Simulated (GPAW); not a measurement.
# Cu2O (Cuprite) (Pn-3m) in GPAW: further runs

The runs below take Cu2O (Cuprite) through single point, relaxation of cell and atoms, with RPBE, PBE+D4.

Program: GPAW 26.7.0. These are calculated values, not measurements. Logs are shortened: lines on timing, memory, paths and dates and some standing lists are left out, and cuts for length are marked. The log counts tension as positive stress, the text compression.

**Measured values to compare with.**

From “Importance of surface oxygen vacancies for ultrafast hot carrier relaxation and transport in Cu2O”, 2021, arxiv:2103.03167, for a bulk crystal of Cu2O: band gap 2.17 eV (direct).

The results are compared with them further down.

## 1. The crystal as given

Symmetry: Pn-3m, No. 224, cubic system. Conventional cell: a = 4.260 Å, b = 4.260 Å, c = 4.260 Å, α = 90.00°, β = 90.00°, γ = 90.00°. Cu (site symmetry -3m) has 2 O at 1.84 Å as nearest neighbours. Around O (site symmetry -43m) lie 4 Cu at 1.84 Å.

## 2. Single point, RPBE

The input, run.py:

```python
from ase.dft.bandgap import bandgap
from ase.io import read, write
from ase.units import GPa
from gpaw import GPAW, PW

atoms = read('POSCAR')

calc = GPAW(mode=PW(800),
            xc='RPBE',
            kpts={'size': (6, 6, 6), 'gamma': True},
            occupations={'name': 'methfessel-paxton', 'order': 0, 'width': 0.02},
            nbands=51,
            convergence={'density': 1e-05, 'energy': 1e-05},
            maxiter=150,
            txt='gpaw.txt')
atoms.calc = calc
energy = atoms.get_potential_energy()
forces = atoms.get_forces()
stress = atoms.get_stress()
calc.write('gs.gpw')
write('result.traj', atoms)
print(f'Energy: {energy:.6f} eV')
print('Forces (eV/A):')
print(forces.round(4))
print('Stress (GPa):', (stress / GPa).round(3))
print('Fermi level:', round(calc.get_fermi_level(), 4), 'eV')
print(f'Gap: {bandgap(calc)[0]:.4f} eV, direct: {bandgap(calc, direct=True)[0]:.4f} eV')
```

The input, POSCAR:

```
Cu2O
1.0
    4.2600000000      0.0000000000      0.0000000000
    0.0000000000      4.2600000000      0.0000000000
    0.0000000000      0.0000000000      4.2600000000
Cu O
4 2
Direct
    0.7500000000      0.2500000000      0.7500000000
    0.7500000000      0.7500000000      0.2500000000
    0.2500000000      0.7500000000      0.7500000000
    0.2500000000      0.2500000000      0.2500000000
    0.5000000000      0.5000000000      0.5000000000
    0.0000000000      0.0000000000      0.0000000000
```

Potentials or basis: the program's PAW data sets (release 1.2.1) made for this functional, pw.

Launch:

```console
> OMP_NUM_THREADS=1 python run.py
```

gpaw.txt:

```text
__  _  _
 | _ |_)|_||  |
 |__||  | ||/\| - 26.7.0

Input parameters:
  mode=PW(ecut=800.0),
  convergence={'density': 1e-05, 'energy': 1e-05},
  kpts=MonkhorstPack(size=(6, 6, 6), gamma=True),
  maxiter=150,
  nbands=51,
  occupations=Occupations(name='methfessel-paxton', order=0, width=0.02),
  xc=XC(name='RPBE')

Diagonalizing LCAO Hamiltonian
Converting LCAO to pw mode
    .---------.
   /|         |
  / | Cu      |
 *  |         |
 |  |  O CuCu |
 |  .---------.
 | /Cu       /
 |/         /
 O---------*

Atoms  # Å, Bohr magnetons
|   | symbol |        x |        y |        z |    initial magnetic moments |
|---|--------|----------|----------|----------|-----------------------------|
| 0 |     Cu | 3.195000 | 1.065000 | 3.195000 | ( 0.0000,  0.0000,  0.0000) |
| 1 |     Cu | 3.195000 | 3.195000 | 1.065000 | ( 0.0000,  0.0000,  0.0000) |
| 2 |     Cu | 1.065000 | 3.195000 | 3.195000 | ( 0.0000,  0.0000,  0.0000) |
| 3 |     Cu | 1.065000 | 1.065000 | 1.065000 | ( 0.0000,  0.0000,  0.0000) |
| 4 |      O | 2.130000 | 2.130000 | 2.130000 | ( 0.0000,  0.0000,  0.0000) |
| 5 |      O | 0.000000 | 0.000000 | 0.000000 | ( 0.0000,  0.0000,  0.0000) |

Unit cell  # Å
| periodic |        x |        y |        z |  lengths |    angles |
|----------|----------|----------|----------|----------|-----------|
|      yes | 4.260000 | 0.000000 | 0.000000 | 4.260000 | 90.000000 |
|      yes | 0.000000 | 4.260000 | 0.000000 | 4.260000 | 90.000000 |
|      yes | 0.000000 | 0.000000 | 4.260000 | 4.260000 | 90.000000 |

Number of symmetries: 24
Symmetry operations  # r_c * U_cc + t_c -> r_c
|    | kind |            matrix            |
|----|------|------------------------------|
|  0 |  E   |  1, 0, 0,  0, 1, 0,  0, 0, 1 |
|  1 |  σ   |  1, 0, 0,  0, 0, 1,  0, 1, 0 |
|  2 |  σ   |  1, 0, 0,  0, 0,-1,  0,-1, 0 |
|  3 |  C2  |  1, 0, 0,  0,-1, 0,  0, 0,-1 |
|  4 |  σ   |  0, 1, 0,  1, 0, 0,  0, 0, 1 |
|  5 |  C3  |  0, 1, 0,  0, 0, 1,  1, 0, 0 |
|  6 |  C3  |  0, 1, 0,  0, 0,-1, -1, 0, 0 |
|  7 |  S4  |  0, 1, 0, -1, 0, 0,  0, 0,-1 |
|  8 |  C3  |  0, 0, 1,  1, 0, 0,  0, 1, 0 |
|  9 |  σ   |  0, 0, 1,  0, 1, 0,  1, 0, 0 |
| 10 |  S4  |  0, 0, 1,  0,-1, 0, -1, 0, 0 |
| 11 |  C3  |  0, 0, 1, -1, 0, 0,  0,-1, 0 |
| 12 |  C3  |  0, 0,-1,  1, 0, 0,  0,-1, 0 |
| 13 |  σ   |  0, 0,-1,  0, 1, 0, -1, 0, 0 |
| 14 |  S4  |  0, 0,-1,  0,-1, 0,  1, 0, 0 |
| 15 |  C3  |  0, 0,-1, -1, 0, 0,  0, 1, 0 |
| 16 |  S4  |  0,-1, 0,  1, 0, 0,  0, 0,-1 |
| 17 |  C3  |  0,-1, 0,  0, 0, 1, -1, 0, 0 |
| 18 |  C3  |  0,-1, 0,  0, 0,-1,  1, 0, 0 |
| 19 |  σ   |  0,-1, 0, -1, 0, 0,  0, 0, 1 |
| 20 |  C2  | -1, 0, 0,  0, 1, 0,  0, 0,-1 |
| 21 |  S4  | -1, 0, 0,  0, 0, 1,  0,-1, 0 |
| 22 |  S4  | -1, 0, 0,  0, 0,-1,  0, 1, 0 |
| 23 |  C2  | -1, 0, 0,  0,-1, 0,  0, 0, 1 |

BZ-sampling:
  Number of BZ points: 216
  Number of IBZ points: 20

  Monkhorst-Pack size: [6, 6, 6]
  Monkhorst-Pack shift: [0.08333333333333333, 0.08333333333333333, 0.08333333333333333]

K-points  # in reciprocal-cell coordinates
|     |                                coordinates |     weight |
|-----|--------------------------------------------|------------|
|   0 | (  0.00000000,   0.00000000,   0.00000000) | 0.00462963 |
|   1 | (  0.16666667,   0.00000000,   0.00000000) | 0.02777778 |
|   2 | (  0.16666667,   0.16666667,   0.00000000) | 0.05555556 |
|   3 | (  0.16666667,   0.16666667,   0.16666667) | 0.03703704 |
|   4 | (  0.33333333,   0.00000000,   0.00000000) | 0.02777778 |
|   5 | (  0.33333333,   0.16666667,   0.00000000) | 0.11111111 |
|   6 | (  0.33333333,   0.16666667,   0.16666667) | 0.11111111 |
|   7 | (  0.33333333,   0.33333333,   0.00000000) | 0.05555556 |
|   8 | (  0.33333333,   0.33333333,   0.16666667) | 0.11111111 |
|   9 | (  0.33333333,   0.33333333,   0.33333333) | 0.03703704 |
| ... |                                            |            |
|  19 | (  0.50000000,   0.50000000,   0.50000000) | 0.00462963 |

Plane wave coefficients: 4012
Cutoff: 800.0 eV

Spin-components: 1 (collinear spins)
Bands:           51
Projectors:      34
Spin-degeneracy: 2
Datatype:        complex128

Parallelization:
  kpt:    1
  domain: 1
  band:   1

Density:
  Valence electrons: 56.0
  Components: 1
  Grid points: [28 28 28]
  Charge: 0.0  # |e|

Potential:
  Grid points: [28 28 28]

species:
  Cu:
    name:    Copper
    Z:       29.0
    valence: 11
    core:    18
    charge:  0.0  # [|e|]
    compensation charges:
      type: gauss
      rc: 0.33  # [Å]
      lmax: 2
    cutoffs:
      filter: 2.06  # [Å]
      core: 2.43  # [Å]
    projectors
    | kind |    occ | energy [eV] | rcut [Å] |
    |------|--------|-------------|----------|
    |   4s |  1.000 |      -4.495 |    1.164 |
    |   4p |  0.000 |      -0.718 |    1.164 |
    |   3d | 10.000 |      -4.953 |    1.058 |
    |    s |        |      22.716 |    1.164 |
    |    p |        |      26.494 |    1.164 |
    |    d |        |      22.259 |    1.058 |

    Using partial waves for Cu as LCAO basis

  O:
    name:    Oxygen
    Z:       8.0
    valence: 6
    core:    2
    charge:  0.0  # [|e|]
    compensation charges:
      type: gauss
      rc: 0.21  # [Å]
      lmax: 2
    cutoffs:
      filter: 1.17  # [Å]
      core: 0.83  # [Å]
    projectors
    | kind |    occ | energy [eV] | rcut [Å] |
    |------|--------|-------------|----------|
    |   2s |  2.000 |     -24.041 |    0.688 |
    |   2p |  4.000 |      -8.984 |    0.598 |
    |    s |        |       3.170 |    0.688 |
    |    p |        |      18.228 |    0.598 |
    |    d |        |       0.000 |    0.619 |

    Using partial waves for O as LCAO basis

Reference energy: -184194.475810  # eV

eigensolver:
  PPCG
  Converge bands: occupied
  niter=2

density mixing:
  MSR1-Mixer
  Pratt-step length: 0.05
  Maximum mixing coefficient: 0.75
  Old densities: 10
  SVD Regularization: 0.005
  Good broyden scale: 1.0
  Trust region scale: 1.0
  Backstep threshold: 4.0
  History deletion threshold: 6.0
  Fourier metric: weight=20.0, sigma=0.015

occupation numbers:
  Methfessel-Paxton:
    width: 0.0200  # eV
    order: 0

poisson solver:
  ecut: 6400.0  # eV

xc functional:
  name: RPBE with 2 nearest neighbor stencil

convergence criteria:
- Maximum integral of absolute [dens]ity change: 1e-05 electrons / valence electron
- Maximum [total energy] change in last 3 cyles: 1e-05 eV / valence electron
- Maximum integral of absolute [eigenst]ate change: 4e-08 eV^2 / valence electron
maximum number of iterations: 150

SCF iterations
|iter     | |      energy | eigst |  dens |
|---------|-|-------------|-------|-------|
|iter:   1| |  -30.656615 | +0.39 |       |
|iter:   2| |  -28.322947 | -1.55 | -0.98 |
|iter:   3| |  -24.777747 | -1.16 | -1.08 |
|iter:   4| |  -24.721193 | -2.95 | -1.70 |
|iter:   5| |  -24.704050 | -3.47 | -1.88 |
|iter:   6| |  -24.703586 | -4.14 | -2.35 |
|iter:   7| |  -24.703649c| -5.65 | -3.09 |
|iter:   8| |  -24.703672c| -6.01 | -3.61 |
|iter:   9| |  -24.703672c| -6.80 | -4.23 |
|iter:  10| |  -24.703671c| -7.49c| -4.43 |
|iter:  11| |  -24.703671c| -7.45c| -4.80 |
|iter:  12| |  -24.703671c| -8.30c| -5.81c|

Converged in 12 steps
Energy contributions relative to reference atoms: (reference = -184194.475810)

Energy contributions:
  Kinetic:          -5.227103
  Coulomb:          -4.004627
  Zero:              0.772667
  External:          0.000000
  Xc:              -16.244609
  Entropy:          -0.000000
  Spinorbit:         0.000000
  ----------------------------
  Free energy:     -24.703671
  Extrapolated:    -24.703671

dipole moment: (-11.955333, -11.955333, -11.955333)  # |e|*Ang

Fermi level: 5.739
Eigenvalues  # (at kpt = [0.000, 0.000, 0.000])
| band index |      eig [eV] | occ [0-2] |
|------------|---------------|-----------|
|          0 |       -14.688 |     2.000 |
|        ... |               |           |
|         20 |         3.751 |     2.000 |
|         21 |         3.751 |     2.000 |
|         22 |         3.937 |     2.000 |
|         23 |         3.937 |     2.000 |
|         24 |         3.937 |     2.000 |
|         25 |         5.522 |     2.000 |
|         26 |         5.522 |     2.000 |
|         27 |         5.522 |     2.000 |
|         28 |         6.072 |     0.000 |
|         29 |         6.770 |     0.000 |
|         30 |         6.770 |     0.000 |
|         31 |        13.513 |     0.000 |
|         32 |        13.513 |     0.000 |
|         33 |        13.513 |     0.000 |
|         34 |        14.876 |     0.000 |
|         35 |        14.876 |     0.000 |
|        ... |               |           |
|         50 |        28.859 |     0.000 |

Gap: 0.550 eV
Transition (v -> c):
  (s=0, k=0, n=27, [0.00, 0.00, 0.00]) -> (s=0, k=0, n=28, [0.00, 0.00, 0.00])
No difference between direct/indirect transitions

Forces  # eV/Ang
|        x |        y |        z |
|----------|----------|----------|
| -0.00001 |  0.00001 | -0.00001 |  # Cu   0
| -0.00001 | -0.00001 |  0.00001 |  # Cu   1
|  0.00001 | -0.00001 | -0.00001 |  # Cu   2
|  0.00001 |  0.00001 |  0.00001 |  # Cu   3
|  0.00000 |  0.00000 |  0.00000 |  # O    4
| -0.00000 | -0.00000 | -0.00000 |  # O    5

Stress tensor  # eV/Ang^3
|         x |         y |         z |
|-----------|-----------|-----------|
| -0.063351 |  0.000000 |  0.000000 |
|  0.000000 | -0.063351 |  0.000000 |
|  0.000000 |  0.000000 | -0.063351 |

# Writing to gs.gpw (mode='')
```

Wall time 77 s (1 thread of Arm Neoverse V2, shared host); peak memory 0.26 GiB.

What came out:

```yaml
Free_energy: -24.7037 eV
Pressure: 10.2 GPa
Band_gap_on_the_k_mesh: 0.55 eV, direct
```

Caveat: with these Cu and Au data sets, volumes or pressures lay over 1.5 % or 2 GPa off other programs in two to four cells of ten.

## 3. Relaxation of cell and atoms, PBE+D4

The input, run.py:

```python
from ase.calculators.mixing import SumCalculator
from ase.filters import FrechetCellFilter
from ase.io import read, write
from ase.optimize import FIRE
from dftd4.ase import DFTD4
from gpaw import GPAW, PW

atoms = read('Cu2O.xyz')

calc = GPAW(mode=PW(800),
            xc='PBE',
            kpts={'size': (6, 6, 6), 'gamma': True},
            occupations={'name': 'improved-tetrahedron-method'},
            nbands=51,
            convergence={'density': 1e-05, 'forces': 0.0001},
            maxiter=150,
            txt='gpaw.txt')
atoms.calc = SumCalculator([calc, DFTD4(method='pbe')])
opt = FIRE(FrechetCellFilter(atoms), trajectory='relax.traj', logfile='-')
done = opt.run(fmax=0.02, steps=40)
calc.write('gs.gpw')
write('result.traj', atoms)
print('Converged:', done)
print('Cell:', atoms.cell.cellpar().round(4))
print('Volume:', round(atoms.get_volume(), 4))
print(atoms.get_scaled_positions().round(5))
```

The input, Cu2O.xyz:

```xyz
6
Lattice="4.2600000000 0.0000000000 0.0000000000 0.0000000000 4.2600000000 0.0000000000 0.0000000000 0.0000000000 4.2600000000" Properties=species:S:1:pos:R:3 pbc="T T T"
Cu     3.1950000000      1.0650000000      3.1950000000
Cu     3.1950000000      3.1950000000      1.0650000000
Cu     1.0650000000      3.1950000000      3.1950000000
Cu     1.0650000000      1.0650000000      1.0650000000
O      2.1300000000      2.1300000000      2.1300000000
O      0.0000000000      0.0000000000      0.0000000000
```

Potentials or basis: GPAW PAW data sets (gpaw-data 1.2.1), pw.

Launch:

```console
> OMP_NUM_THREADS=1 python run.py
```

Wall time 6.5 min (1 thread of Arm Neoverse V2, shared host); peak memory 0.37 GiB.

Results (log left out):

```yaml
Free_energy: -29.4245 eV
Relaxed_volume: 13.03 Å³/atom
Relaxed_cell: a = 4.276 Å, b = 4.276 Å, c = 4.276 Å, α = 90.00°, β = 90.00°, γ = 90.00°
Space_group_after_relaxing_to_0.05_Å: Pn-3m (No. 224)
Energy_gained_by_relaxing: 1.3 meV/atom
Ionic_steps: 7
Pressure_after_relaxing: 0.2 GPa
Band_gap_on_the_k_mesh: 0.52 eV, direct
Dispersion_energy_per_atom: -0.331 eV
```

The path:
```tsv
step	energy change (eV)	largest force (eV/Å)	pressure (GPa)	volume (Å³)
1	0.0000	0.0000	1.55	77.31
2	-0.0007	0.0000	1.47	77.36
3	-0.0018	0.0000	1.31	77.45
4	-0.0034	0.0000	1.09	77.59
5	-0.0050	0.0000	0.81	77.76
6	-0.0069	0.0000	0.49	77.95
7	-0.0079	0.0000	0.15	78.16
```

Final structure:
```cif
data_structure
_symmetry_space_group_name_H-M 'P 1'
_symmetry_Int_Tables_number 1
_cell_length_a 4.2756
_cell_length_b 4.2756
_cell_length_c 4.2756
_cell_angle_alpha 90.000
_cell_angle_beta 90.000
_cell_angle_gamma 90.000
_cell_volume 78.16
loop_
_atom_site_label
_atom_site_type_symbol
_atom_site_fract_x
_atom_site_fract_y
_atom_site_fract_z
_atom_site_occupancy
Cu1 Cu 0.75000 0.25000 0.75000 1
Cu2 Cu 0.75000 0.75000 0.25000 1
Cu3 Cu 0.25000 0.75000 0.75000 1
Cu4 Cu 0.25000 0.25000 0.25000 1
O1 O 0.50000 0.50000 0.50000 1
O2 O 0.00000 0.00000 0.00000 1
```

Levels at points of the mesh, in eV from the valence-band top:
```
           k point  band 24  band 25  band 26  band 27  band 28  band 29  band 30  band 31  band 32  band 33
(0.00, 0.00, 0.00)    -1.55    -1.55     0.00     0.00     0.00     0.52     1.27     1.27     7.88     7.88
(0.50, 0.00, 0.00)    -1.66    -1.18    -1.18    -0.39    -0.39     2.24     2.24     4.24     4.24     7.36
(0.50, 0.50, 0.00)    -1.46    -1.20    -1.20    -0.64    -0.64     1.91     1.91     3.84     3.84     6.78
(0.50, 0.50, 0.50)    -1.60    -0.98    -0.56    -0.56    -0.56     2.47     2.47     2.47     4.86     4.86
```

Caveat: with these Cu and Au data sets, volumes or pressures lay over 1.5 % or 2 GPa off other programs in two to four cells of ten; the real-space grid changes only in steps as the cell moves. A k mesh can miss the band edges.

## 4. Against experiment

Step 2. Against the measured gap of Cu2O, 2.17 eV (direct; quoted in “Importance of surface oxygen vacancies for ultrafast hot carrier relaxation and transport in Cu2O”, 2021, arxiv:2103.03167), the calculated 0.55 eV is off by -1.62 eV. So large a miss can be the level of theory's own, or it may mean another phase, state or a wrong row. The value is that of RPBE on a finite k mesh, which can miss the band edges, without temperature or zero-point motion. Semilocal functionals fall short of measured gaps as a rule.
